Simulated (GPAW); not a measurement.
# TmSb (Fm-3m) in GPAW: single point with PBE

Aim: the single point of TmSb with PBE.

Everything below comes from runs of GPAW 26.7.0. Logs are shortened: lines on timing, memory, paths and dates and some standing lists are left out, and cuts for length are marked. The log counts tension as positive stress, the text compression.

## Step 1: The crystal as given

The structure is cubic, space group Fm-3m (No. 225). The conventional cell has a = 6.105 Å, b = 6.105 Å, c = 6.105 Å, α = 90.00°, β = 90.00°, γ = 90.00°. Around Tm (site symmetry m-3m) lie 6 Sb at 3.05 Å. Sb (site symmetry m-3m) is surrounded by 6 Tm at 3.05 Å.

## Step 2: Single point, PBE, collinear spin, ferromagnetic start

Input file run.py:

```python
from ase.io import read
from gpaw import PW
from gpaw.dft import DFT

atoms = read('TmSb.cif')
atoms.set_initial_magnetic_moments([2.0, 0.0])

dft = DFT(atoms,
          mode=PW(800),
          xc='PBE',
          kpts={'size': (8, 8, 8), 'gamma': True},
          occupations={'name': 'fermi-dirac', 'width': 0.05},
          nbands=34,
          convergence={'density': 1e-05, 'energy': 1e-05},
          maxiter=150,
          txt='gpaw.txt')
print(f'Energy: {dft.calculate_energy():.6f} eV')
print('Forces (eV/A):')
print(dft.calculate_forces().round(4))
print('Stress (eV/A^3):', dft.calculate_stress().round(6))
print('Moments:', dft.magmoms()[1].round(3))
dft.write_gpw_file('gs.gpw')
```

Input file TmSb.cif:

```cif
data_TmSb
_cell_length_a 4.31716974
_cell_length_b 4.31716974
_cell_length_c 4.31716974
_cell_angle_alpha 60.00000000
_cell_angle_beta 60.00000000
_cell_angle_gamma 60.00000000
_space_group_name_H-M_alt 'P1'
_space_group_name_Hall 'P 1'
_space_group_IT_number 1
loop_
_space_group_symop_operation_xyz
'x,y,z'
loop_
_atom_site_label
_atom_site_type_symbol
_atom_site_symmetry_multiplicity
_atom_site_Wyckoff_symbol
_atom_site_fract_x
_atom_site_fract_y
_atom_site_fract_z
_atom_site_occupancy
Tm1 Tm 1 a 0.5000000000 0.5000000000 0.5000000000 1
Sb1 Sb 1 a 0.0000000000 0.0000000000 0.0000000000 1
```

Potentials or basis: GPAW PAW data sets (gpaw-data 1.2.1), pw.

On the command line:

```bash
OMP_NUM_THREADS=1 python run.py
```

gpaw.txt:

```text
Diagonalizing LCAO Hamiltonian
Converting LCAO to pw mode

                   Tm

       Sb

Atoms  # Å, Bohr magnetons
|   | symbol |        x |        y |        z |    initial magnetic moments |
|---|--------|----------|----------|----------|-----------------------------|
| 0 |     Tm | 4.317170 | 2.492519 | 1.762477 | ( 0.0000,  0.0000,  2.0000) |
| 1 |     Sb | 0.000000 | 0.000000 | 0.000000 | ( 0.0000,  0.0000,  0.0000) |

Unit cell  # Å
| periodic |        x |        y |        z |  lengths |    angles |
|----------|----------|----------|----------|----------|-----------|
|      yes | 4.317170 | 0.000000 | 0.000000 | 4.317170 | 60.000000 |
|      yes | 2.158585 | 3.738779 | 0.000000 | 4.317170 | 60.000000 |
|      yes | 2.158585 | 1.246260 | 3.524954 | 4.317170 | 60.000000 |

Number of symmetries: 48
[... 51 lines left out ...]

BZ-sampling:
  Number of BZ points: 512
  Number of IBZ points: 29

  Monkhorst-Pack size: [8, 8, 8]
  Monkhorst-Pack shift: [0.0625, 0.0625, 0.0625]

K-points  # in reciprocal-cell coordinates
|     |                                coordinates |     weight |
|-----|--------------------------------------------|------------|
|   0 | (  0.00000000,   0.00000000,   0.00000000) | 0.00195312 |
|   1 | (  0.12500000,   0.12500000,   0.00000000) | 0.01171875 |
|   2 | (  0.12500000,   0.12500000,   0.12500000) | 0.01562500 |
|   3 | (  0.25000000,   0.12500000,   0.12500000) | 0.02343750 |
|   4 | (  0.25000000,   0.25000000,   0.00000000) | 0.01171875 |
|   5 | (  0.25000000,   0.25000000,   0.12500000) | 0.04687500 |
|   6 | (  0.25000000,   0.25000000,   0.25000000) | 0.01562500 |
|   7 | (  0.37500000,   0.25000000,  -0.37500000) | 0.04687500 |
|   8 | (  0.37500000,   0.25000000,   0.12500000) | 0.04687500 |
|   9 | (  0.37500000,   0.25000000,   0.25000000) | 0.04687500 |
| ... |                                            |            |
|  28 | (  0.50000000,   0.50000000,   0.50000000) | 0.00781250 |

Plane wave coefficients: 2954
Cutoff: 800.0 eV

Spin-components: 2 (collinear spins)
Bands:           34
Projectors:      14
Spin-degeneracy: 1
Datatype:        complex128

Parallelization:
  kpt:    1
  domain: 1
  band:   1

Density:
  Valence electrons: 38.0
  Components: 2
  Grid points: [30 30 30]
  Charge: 0.0  # |e|

Potential:
  Grid points: [30 30 30]

species:
  Tm:
    name:    Thulium
    Z:       69.0
    valence: 23
    core:    46
    charge:  0.0  # [|e|]
    compensation charges:
      type: gauss
      rc: 0.35  # [Å]
      lmax: 2
    cutoffs:
      filter: 1.17  # [Å]
      core: 1.68  # [Å]
    projectors
    | kind |    occ | energy [eV] | rcut [Å] |
    |------|--------|-------------|----------|
    |   5s |  2.000 |     -53.378 |    1.164 |
    |   6s |  2.000 |      -3.876 |    1.164 |
    |   5p |  6.000 |     -26.904 |    1.164 |
    |   6p |  0.000 |      -1.121 |    1.164 |
    |   5d |  0.000 |      -0.790 |    1.164 |
    |   4f | 13.000 |      -3.087 |    1.164 |
    |    d |        |      26.422 |    1.164 |
    |    f |        |      24.124 |    1.164 |

    Using partial waves for Tm as LCAO basis

  Sb:
    name:    Antimony
    Z:       51.0
    valence: 15
    core:    36
    charge:  0.0  # [|e|]
    compensation charges:
      type: gauss
      rc: 0.36  # [Å]
      lmax: 2
    cutoffs:
      filter: 2.23  # [Å]
      core: 2.23  # [Å]
    projectors
    | kind |    occ | energy [eV] | rcut [Å] |
    |------|--------|-------------|----------|
    |   5s |  2.000 |     -12.815 |    1.154 |
    |   5p |  3.000 |      -4.830 |    1.233 |
    |   4d | 10.000 |     -33.514 |    1.196 |
    |    s |        |      14.396 |    1.154 |
    |    p |        |      22.381 |    1.233 |
    |    d |        |      -6.303 |    1.196 |

    Using partial waves for Sb as LCAO basis

Reference energy: -545469.752895  # eV

eigensolver:
  PPCG
  Converge bands: occupied
  niter=2

density mixing:
  MSR1-Mixer
  Pratt-step length: 0.05
  Maximum mixing coefficient: 0.75
  Old densities: 10
  SVD Regularization: 0.005
  Good broyden scale: 1.0
  Trust region scale: 1.0
  Backstep threshold: 4.0
  History deletion threshold: 6.0
  Fourier metric: weight=20.0, sigma=0.015

occupation numbers:
  Fermi-Dirac:
    width: 0.0500  # eV

poisson solver:
  ecut: 6400.0  # eV

xc functional:
  name: PBE with 2 nearest neighbor stencil

convergence criteria:
- Maximum integral of absolute [dens]ity change: 1e-05 electrons / valence electron
- Maximum [total energy] change in last 3 cyles: 1e-05 eV / valence electron
- Maximum integral of absolute [eigenst]ate change: 4e-08 eV^2 / valence electron
maximum number of iterations: 150

SCF iterations
|iter     | |      energy | eigst |  dens |  magmom |
|---------|-|-------------|-------|-------|---------|
|iter:   1| |  -18.278118 | +0.36 |       |  +1.8286|
|iter:   2| |  -12.982838 | -1.40 | -0.83 |  +1.7544|
|iter:   3| |  -98.550161 | +0.16 | -0.88 |  +0.9051|
|iter:   4| |  -10.455179 | +0.29 | -0.19 |  +1.0850|
|iter:   5| |   -7.820091 | -1.20 | -0.84 |  +1.3133|
|iter:   6| |   -7.920970 | -2.24 | -1.28 |  +1.3802|
|iter:   7| |   -8.106068 | -1.90 | -1.39 |  +1.2076|
|iter:   8| |   -7.753431 | -2.23 | -1.23 |  +1.2689|
|iter:   9| |   -7.774589 | -3.53 | -1.96 |  +1.2844|
|iter:  10| |   -7.759798 | -3.80 | -1.93 |  +1.2661|
|iter:  11| |   -7.769336 | -3.94 | -1.95 |  +1.3092|
|iter:  12| |   -7.769129 | -3.83 | -2.25 |  +1.3367|
|iter:  13| |   -7.774071 | -3.69 | -1.97 |  +1.4079|
|iter:  14| |   -7.769107 | -3.85 | -2.16 |  +1.4296|
|iter:  15| |   -7.768391 | -4.72 | -2.17 |  +1.4575|
|iter:  16| |   -7.768745 | -5.81 | -2.83 |  +1.4676|
|iter:  17| |   -7.768834 | -6.95 | -3.55 |  +1.4716|
|iter:  18| |   -7.768838c| -7.99c| -4.13 |  +1.4732|
|iter:  19| |   -7.768827c| -8.69c| -4.43 |  +1.4738|
|iter:  20| |   -7.768829c| -7.70c| -5.10c|  +1.4738|
SCF steps: 20
Energy contributions relative to reference atoms: (reference = -545469.752895)

Energy contributions:
  Kinetic:         -49.519783
  Coulomb:          45.464163
  Zero:              0.884218
  External:          0.000000
  Xc:               -4.530363
  Entropy:          -0.134127
  Spinorbit:         0.000000
  ----------------------------
  Free energy:      -7.835893
  Extrapolated:     -7.768829

Forces  # eV/Ang
|        x |       y |        z |
|----------|---------|----------|
| -0.00000 | 0.00000 |  0.00000 |  # Tm   0
| -0.00000 | 0.00000 | -0.00000 |  # Sb   1

Stress tensor  # eV/Ang^3
|         x |         y |         z |
|-----------|-----------|-----------|
| -0.023228 |  0.000000 |  0.000000 |
|  0.000000 | -0.023228 |  0.000000 |
|  0.000000 |  0.000000 | -0.023228 |

Total magnetic moment: (0.000000, 0.000000, 1.473844)

Local magnetic moments
|        x |        y |        z |
|----------|----------|----------|
| 0.000000 | 0.000000 | 1.397089 |  # Tm   0
| 0.000000 | 0.000000 | 0.019483 |  # Sb   1

Writing to gs.gpw (mode='')

  __  _  _
 | _ |_)|_||  |
 |__||  | ||/\| - 26.7.0

Input parameters:
  mode=PW(ecut=800.0),
  convergence={'density': 1e-05, 'energy': 1e-05},
  kpts=MonkhorstPack(size=(8, 8, 8), gamma=True),
  maxiter=150,
  nbands=34,
  occupations=Occupations(name='fermi-dirac', width=0.05),
  xc=XC(name='PBE')
# Writing to gs.gpw (mode='')
```

It took 2.6 min on 1 thread of Intel Xeon Platinum 8488C (Sapphire Rapids), shared host; peak memory 0.33 GiB.

Results:

```
Free energy            : -7.8359 eV
Pressure               : 3.7 GPa
Band gap on the k mesh : none (metal or under the smearing width)
Net moment             : 1.47 μB per cell
Site moments           : Tm +1.40; Sb +0.02 μB
```

Levels at points of the mesh, in eV from the Fermi level:
Spin up:
| k point | band 16 | band 17 | band 18 | band 19 | band 20 | band 21 | band 22 | band 23 | band 24 | band 25 |
| --- | --- | --- | --- | --- | --- | --- | --- | --- | --- | --- |
| (0.00, 0.00, 0.00) | -1.16 | -1.15 | 1.57 | 1.57 | 1.57 | 2.47 | 2.47 | 2.47 | 3.33 | 3.33 |
| (0.50, 0.50, 0.00) | -1.20 | -1.19 | -1.11 | 0.05 | 0.05 | 0.59 | 3.16 | 4.41 | 5.77 | 5.77 |
| (0.50, 0.50, 0.50) | -1.19 | -1.16 | -1.12 | -0.99 | -0.99 | 4.23 | 4.69 | 4.83 | 4.83 | 7.05 |
Spin down:
| k point | band 16 | band 17 | band 18 | band 19 | band 20 | band 21 | band 22 | band 23 |
| --- | --- | --- | --- | --- | --- | --- | --- | --- |
| (0.00, 0.00, 0.00) | -0.08 | -0.08 | 1.74 | 1.74 | 1.74 | 2.56 | 2.56 | 2.56 |
| (0.50, 0.50, 0.00) | -0.11 | -0.11 | -0.08 | 0.44 | 0.44 | 0.66 | 3.26 | 4.56 |
| (0.50, 0.50, 0.50) | -0.13 | -0.10 | -0.10 | -0.08 | -0.07 | 4.31 | 4.81 | 4.97 |

Caveat: one-centre terms of the f shell are cut off; the magnetic or orbital state may not be the lowest; spin-orbit coupling is left out, which moves the levels of the heavy elements; without U or exact exchange the f levels are misplaced, which can close gaps and shift moments and volumes.
